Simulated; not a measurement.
NbB2:

```
Nb B
1.0
     3.08600    0.00000    0.00000
    -1.54300    2.67255    0.00000
     0.00000    0.00000    3.30600
Nb B
1 2
Direct
  0.00000 0.00000 0.00000
  0.66667 0.33333 0.50000
  0.33333 0.66667 0.50000
```

Base run:

```yaml
Program: an electronic-structure code
Functional: PBE
Potentials_or_basis: built-in PAW
Cutoff: "420 eV (not typed: the program's choice for these potentials)"
k_mesh: 10 × 10 × 8
Occupations: fermi-dirac, width 0.05 eV
Spin: no spin polarisation
```

Its results: band gap on the k mesh none (metal or under the smearing width); pressure 6.4 GPa.

The run is repeated on the same cell with these changes: occupations from fermi-dirac, width 0.05 eV to methfessel-paxton, width 0.1 eV; dispersion from none to D4. What comes out?

Band gap on the k mesh none (metal or under the smearing width); pressure -1.2 GPa.

Caveats: pairwise dispersion overbinds metals, which lowers pressure and volume (some runs).

Run times: of two timed runs behind this (inputs of 3 atoms), the shorter took 1.8 s of wall time and the longer 2.2 s, on 1 to 2 threads of Arm Neoverse V2 or Intel Xeon at 2.3 GHz. The hosts were shared, so the times are rough. The program was a development build.
